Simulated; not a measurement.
# Structures of NbRu: which is lowest?

Plane-wave DFT with scalar-relativistic PAW potentials, cutoff 420 eV, Γ-centred meshes chosen by cell and gap, Gaussian smearing with energies taken to zero width. Every cell was relaxed (cell and atoms) in a run of its own, within the symmetry of its start. Functional: PBEsol.

Relaxed structures (starts from databases or built by putting these elements on another compound's sites):
A. P4/mmm, 2 atoms in the computed cell, a = 3.025 Å, c = 3.382 Å; sites (symmetry × multiplicity) Nb 4/mmm × 1, Ru 4/mmm × 1; start: database
B. Pm-3m, 2 atoms in the computed cell, a = 3.139 Å; sites (symmetry × multiplicity) Nb m-3m × 1, Ru m-3m × 1; start: database
C. Cmmm, 2 atoms in the computed cell, a = 3.227 Å, b = 4.558 Å, c = 4.195 Å; sites (symmetry × multiplicity) Nb mmm × 2, Ru mmm × 2; start: database

Rank them by energy. Could pressure change the order?

```csv
structure,group,E − E(lowest) (meV/atom),V (Å³/atom),gap on mesh (eV)
A,P4/mmm,0.0,15.48,0.00
B,Pm-3m,27.1,15.47,0.00
C,Cmmm,117,15.42,0.00
```

A is lowest, 27 meV/atom under B. The two lowest differ in volume by under 3 %, too little for a first-order estimate of what pressure does to that pair (other pairs aren't weighed here); with rigid cells even 3 % in favour of the higher one would need about 9 GPa. Other structures may lie lower than all of these, and vibrations aren't counted.

Timing: 3 timed runs behind this (PBEsol cell relaxation; inputs of 2 atoms) took 37 s to 4.7 min of wall time each, on one thread of Arm Neoverse V2 or Intel Xeon at 2.5 GHz (Skylake/Cascade Lake). Launch command of the longest: `dft run input.yaml --threads 1 --pin off --max-ram 2560MiB --backend cpu --events-out ev --progress --plain --runs-dir out`. The hosts were shared with other jobs. The program was a development build.
